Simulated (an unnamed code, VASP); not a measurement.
## Two plane-wave programs on GaAs

INCAR

```
SYSTEM = GaAs
  ALGO = Fast
  EDIFF = 1E-6
  ENCUT = 520
  GGA = PE
  ISIF = 2
  ISMEAR = 0
  LASPH = .True.
  LCHARG = .False.
  LREAL = .False.
  LWAVE = .False.
  NBANDS = 26
  NELM = 80
  PREC = Accurate
  SIGMA = 0.019000000000000003
```

Contents of KPOINTS:

```
k-points
0
Gamma
  8 8 4
  0 0 0
```

The input POSCAR:

```
GaAs
1.0
    3.9935904432      0.0000000000      0.0000000000
   -1.9967952216      3.4585507761      0.0000000000
    0.0000000000      0.0000000000      6.5861091900
As Ga
2 2
Direct
    0.6666666667      0.3333333333      0.8740159000
    0.3333333333      0.6666666667      0.3740159000
    0.6666666667      0.3333333333      0.4999841000
    0.3333333333      0.6666666667      0.9999841000
```

File input.yaml:

```yaml
crystal:
  lattice:
    - [3.9935904432, 0.0, 0.0]
    - [-1.9967952216, 3.4585507761, 0.0]
    - [0.0, 0.0, 6.58610919]
  atoms:
    - { symbol: As, position: [0.6666666667, 0.3333333333, 0.8740159] }
    - { symbol: As, position: [0.3333333333, 0.6666666667, 0.3740159] }
    - { symbol: Ga, position: [0.6666666667, 0.3333333333, 0.4999841] }
    - { symbol: Ga, position: [0.3333333333, 0.6666666667, 0.9999841] }
hamiltonian:
  xc: pbe
  pseudopotentials: { kind: paw }
kpoints:
  mp_grid: { grid: [8, 8, 4] }
scf:
  occupations: { method: gaussian, width: 0.019 }
output:
  forces: true
  stress: true
  eigenvalues: true
```

Measurements of this composition are mostly on another form, of space group No. 216.

Alike in both runs: task single point; functional PBE; k mesh 8 × 8 × 4; occupations gaussian, width 0.019 eV; no spin polarisation.

|  | VASP | unnamed code |
| --- | --- | --- |
| version | VASP 6.6.1 | unnamed code |
| potentials or method | VASP PAW PBE potentials, release 64 (As, Ga_d) | unnamed-code PAW |
| plane-wave cutoff (eV) | 520 | 420 |
| valence electrons in the cell | 36 | 56 |

The unnamed code gave:

- gap on the k mesh at the Fermi level (eV): 0.47
- least direct gap on the mesh (eV): 0.47
- pressure (GPa): 2.7
- largest component of the traceless stress (GPa): 0.08
- rms of the force components (eV/Å): 0.008

Q: Which values does VASP return?

A: gap on the k mesh at the Fermi level (eV): 0.47; least direct gap on the mesh (eV): 0.47; pressure (GPa): 2.9; largest component of the traceless stress (GPa): 0.07; rms of the force components (eV/Å): 0.008.

Atom by atom the forces differ by 0.000 eV/Å (rms over components). With one functional, cell and mesh, what is left measures potentials, basis and numerics. The two sets of potentials don't hold the same shells in valence.

A k mesh can miss the band edges.

Time and hardware:

|  | VASP | unnamed code |
| --- | --- | --- |
| wall time | not given | 7.3 s |
| run on | 1 core | 2 threads |
| processor | Intel Xeon Platinum 8488C (Sapphire Rapids) | Intel Xeon at 2.5 GHz (Skylake/Cascade Lake) |
| launch command | `mpirun -np 1 vasp_std > vasp.out` | `dft run input.yaml --threads 2 --pin off --max-ram 5632MiB --backend cpu --events-out ev --progress --plain --runs-dir out` |

Each time is that of a single run on a shared host, so it is rough. A run may also have computed things that aren't shown. The unnamed code was a development build. These times show the scale of the cost.
